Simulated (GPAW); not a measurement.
Runs of GPAW 26.7.0 on WSeS. The cell holds a slab with vacuum, 6 atoms: a = 3.248 Å, b = 3.248 Å, c = 22.773 Å, α = 90.00°, β = 90.00°, γ = 120.00°. 

```csv
task,level,potentials or basis,k mesh,cutoff (eV),smearing,maxiter,band path,band points,response ecut,response k mesh,mesh quality,gap on the mesh (eV),largest force (eV/Å)
band structure,LDA,"the program's PAW data sets (release 1.2.1) made for this functional, pw",6 × 6 × 1,600,fermi-dirac 0.05 eV,150,"GMKGALHA,LM,KH",61,-,-,not flagged,0.80,0.44
single point,PBEsol,"PAW data sets generated in the run's folder for this functional, pw",9 × 9 × 2,600,fermi-dirac 0.05 eV,150,-,-,-,-,not flagged,0.79,(a)
band structure,r2SCAN,"GPAW PAW data sets (gpaw-data 1.2.1), pw",6 × 6 × 1,600,fermi-dirac 0.05 eV,150,"GMKGALHA,LM,KH",61,-,-,not flagged,0.88,(b)
dielectric tensor,LDA,"the program's PAW data sets (release 1.2.1) made for this functional, pw",8 × 8 × 1,450,fermi-dirac 0.001 eV,150,-,-,80 eV,17 × 17 × 2,not flagged,1.23,-
single point,LDA,"the program's PAW data sets (release 1.2.1) made for this functional, pw",8 × 8 × 1,450,fermi-dirac 0.05 eV,120,-,-,-,-,not flagged,1.23,0.44
band structure,PBEsol,"PAW data sets generated in the run's folder for this functional, pw",6 × 6 × 1,600,fermi-dirac 0.05 eV,150,"GMKGALHA,LM,KH",61,-,-,not flagged,0.79,0.11
```

Alike in all rows: no spin polarisation; cell as given.

Task: Fill in the values left out.

Result: (a) 0.12; (b) 0.03.

Caveats: spin-orbit coupling is left out, which moves the levels of the heavy elements; the PAW data sets were made with another functional, which shifts forces and pressure a little (some runs); the long-wavelength limit can be off by several per cent where d states take part (some runs); the cutoff is short for stress and forces, so pressures can be off by a GPa or more (some runs).

A k mesh can miss the band edges, and the runs leave out spin-orbit coupling on Se, W.

Not every run made on this cell is shown here.

Cost: 6 timed runs behind this (inputs of 6 atoms) took 41 s to 17 min of wall time each (median 5.3 min), on one thread of Arm Neoverse V2 or Intel Xeon Platinum 8488C (Sapphire Rapids). For example: LDA single point, 41 s; PBEsol single point, 2.5 min; PBEsol band structure, 5.2 min; LDA band structure, 5.5 min; r2SCAN band structure, 12 min. This isn't a like-for-like benchmark. The hosts were shared with other jobs.
